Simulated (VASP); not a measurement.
Set up this calculation in VASP 6.6.1, as the native input.

| Property | Result |
| --- | --- |
| Task | single point |
| Functional | PBE |
| Dispersion | D3(BJ) |
| Potentials or basis | VASP PAW PBE potentials, release 64 (Se, Mo_sv) |
| Cutoff | 520 eV |
| k mesh | 9 × 9 × 1 |
| Occupations | gaussian, width 0.02 eV |
| Spin | no spin polarisation |
| Dipole correction | yes |
| Further INCAR settings | ALGO = Fast; EDIFF = 1e-06; NBANDS = 20 |

The structure of MoSe2 lies in POSCAR:

```
MoSe2
1.0
    3.2767014584      0.0000000000      0.0000000000
   -1.6383507292      2.8377067036      0.0000000000
    0.0000000000      0.0000000000     32.6970437812
Se Mo
2 1
Direct
    0.3333333333      0.6666666667      0.4487947303
    0.3333333333      0.6666666667      0.5512052697
    0.6666666667      0.3333333333      0.5000000000
```

One way to write it, as run:

INCAR

```
SYSTEM = MoSe2
  ALGO = Fast
  DIPOL = 0.5 0.5 0.500
  EDIFF = 1E-6
  ENCUT = 520
  GGA = PE
  IDIPOL = 3
  ISIF = 2
  ISMEAR = 0
  IVDW = 12
  LASPH = .True.
  LCHARG = .False.
  LDIPOL = .True.
  LREAL = .False.
  LWAVE = .False.
  NBANDS = 20
  NELM = 100
  PREC = Accurate
  SIGMA = 0.02
```

KPOINTS

```
k-points
0
Gamma
  9 9 1
  0 0 0
```

Potentials or basis: VASP PAW PBE potentials, release 64 (Se, Mo_sv).

Run with:

```bash
$ cat potpaw_PBE.64/Se/POTCAR potpaw_PBE.64/Mo_sv/POTCAR > POTCAR
$ mpirun -np 1 vasp_std > vasp.out
```

Results of the run:

```
Largest force              : 0.082 eV/Å
Band gap on the k mesh     : 1.57 eV, direct
Dispersion energy per atom : -0.349 eV
```

Caveat: the cell's inner coordinates are idealised or old, which leaves forces on the atoms.

Run time: 2.2 min on 1 thread of Intel(R) Xeon(R) Platinum 8375C CPU @ 2.90GHz (Ice Lake) (shared host), peak memory 0.38 GiB.
